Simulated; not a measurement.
input.yaml

```yaml
crystal:
  lattice:
    - [1.529836786, 0.8832516802, 5.1150443269]
    - [-1.529836786, 0.8832516802, 5.1150443269]
    - [0.0, -1.7665033604, 5.1150443269]
  atoms:
    - { symbol: Na, position: [0.5, 0.5, 0.5] }
    - { symbol: Al, position: [0.0, 0.0, 0.0] }
    - { symbol: O, position: [0.73844513, 0.73844513, 0.73844513] }
    - { symbol: O, position: [0.26155487, 0.26155487, 0.26155487] }
basis:
  ecutwfc: 420
kpoints:
  mp_grid: { grid: [9, 9, 9] }
hamiltonian:
  xc: pbesol
scf:
  occupations: { method: gaussian, width: 0.02 }
output:
  forces: true
  stress: true
  eigenvalues: true
```

Run as
```bash
dft run input.yaml --threads 1 --pin off --max-ram 1331MiB --backend cpu --events-out ev --progress --plain --runs-dir out
```

Computed with DFT PBEsol, scalar-relativistic, plane waves, PAW.

Abridged output (iterations and final results):

```
SCF iter   1: F=—  HF=-3126.681690 eV  |F-HF|=—  |Δ(HF+E_count)|=         —  Δρ=1.47e-2  dr2=7.37e-2  ethr=1.77e-3  ⟨swp⟩=6.0  Hψ=7536  notcnv=0
SCF iter   2: F=—  HF=-3126.661751 eV  |F-HF|=—  |Δ(HF+E_count)|=   1.99e-2  Δρ=2.44e-3  dr2=2.76e-3  ethr=3.07e-4  ⟨swp⟩=2.6  Hψ=2866  notcnv=0
SCF iter   3: F=—  HF=-3126.661160 eV  |F-HF|=—  |Δ(HF+E_count)|=   5.91e-4  Δρ=6.52e-4  dr2=1.14e-4  ethr=1.15e-5  ⟨swp⟩=2.0  Hψ=2142  notcnv=0
SCF iter   4: F=—  HF=-3126.661155 eV  |F-HF|=—  |Δ(HF+E_count)|=   4.48e-6  Δρ=7.70e-5  dr2=4.83e-6  ethr=4.75e-7  ⟨swp⟩=2.1  Hψ=1941  notcnv=0
SCF iter   5: F=—  HF=-3126.661147 eV  |F-HF|=—  |Δ(HF+E_count)|=   8.61e-6  Δρ=1.27e-5  dr2=2.14e-8  ethr=2.01e-8  ⟨swp⟩=2.0  Hψ=1870  notcnv=0
SCF iter   6: F=-3126.661147 eV  HF=-3126.661147 eV  |F-HF|=4.50e-10  |Δ(HF+E_count)|=   2.70e-8  Δρ=2.31e-6  dr2=7.11e-10  ethr=8.91e-11  ⟨swp⟩=1.4  Hψ=4092  notcnv=0
SCF 1 converged in 6 iterations: F = -3126.661147 eV  dr2 = 7.11e-10
SCF converged after 6 iterations
Free energy (F): -3126.661147 eV
Harris-Foulkes:  -3126.661147 eV  (|F-HF|=4.50e-10)
Internal energy: -3126.661147 eV  (E = F + TS)
E sigma→0 (E₀):  -3126.661147 eV
Fermi energy:    7.393410 eV
--- Per-component energies (eV) ---
  E_band       = -172.649613
  E_kinetic    = 495.100327
  E_local      = -1824.410334  (includes V_loc(G=0)·N_el)
  E_nonlocal   = 220.524774
  E_hartree    = 658.395728
  E_xc         = -225.237185
  E_vxc        = -268.310888  (∫ρ·V_xc dr)
  E_paw        = -1011.613098  (= ΣΔE_a)
  E_vpaw       = -112.349199  (= ΣTr[D̂ρ^β])
  E_aug_tail   = 0.004815  (compensation charges beyond the density's cutoff)
  E_ewald      = -1439.570582
  E_core_change = 0.144409  (= ΣΔE_core)
  E_smearing   =  0.000000  (= −TS)
--- Forces (eV/Å), atoms counted from 1 ---
  atom   1  Na     0.00000000     0.00000000     0.00000000
  atom   2  Al     0.00000000     0.00000000     0.00000000
  atom   3  O      0.00000000     0.00000000    -2.30931476
  atom   4  O      0.00000000     0.00000000     2.30931476
--- Stress (GPa, compression-positive) ---
      -21.506432       0.000000       0.000000
        0.000000     -21.506432       0.000000
        0.000000       0.000000      -7.795176
  P = ⅓ Tr σ = -16.9360 GPa (-169.360 kbar)
--- Band table (eV; the first three rows and the last of 85) ---
  k-point 0: bands = ["-42.5639", "-14.8249", "-14.5798", "-14.5798", "-11.6627", "-10.0676", "1.3776", "4.6794", "4.6794", "5.2765", "5.2765", "5.5485", "9.2383", "12.3478", "16.6890", "18.7320"]
  k-point 1: bands = ["-42.5615", "-14.8084", "-14.6178", "-14.5855", "-11.5344", "-10.0513", "1.5016", "4.1449", "4.5604", "4.6721", "5.2242", "5.5346", "9.9687", "12.8801", "16.5850", "17.8729"]
  k-point 2: bands = ["-42.5553", "-14.7674", "-14.7066", "-14.6000", "-11.1992", "-10.0089", "1.7265", "3.0780", "3.7095", "4.2860", "5.0837", "5.3649", "11.3395", "13.9778", "16.0937", "17.0227"]
  k-point 84: bands = ["-42.5614", "-14.8442", "-14.6158", "-14.5856", "-11.2367", "-10.3642", "2.1576", "3.7213", "4.6291", "4.6551", "4.9421", "5.1462", "11.2120", "12.3798", "16.2058", "17.7406"]
```

Self-consistency was reached.

The PBEsol single point behind this (4 atoms in its input) needed 5.8 s of wall time on one thread (processor not recorded). The program was a development build.
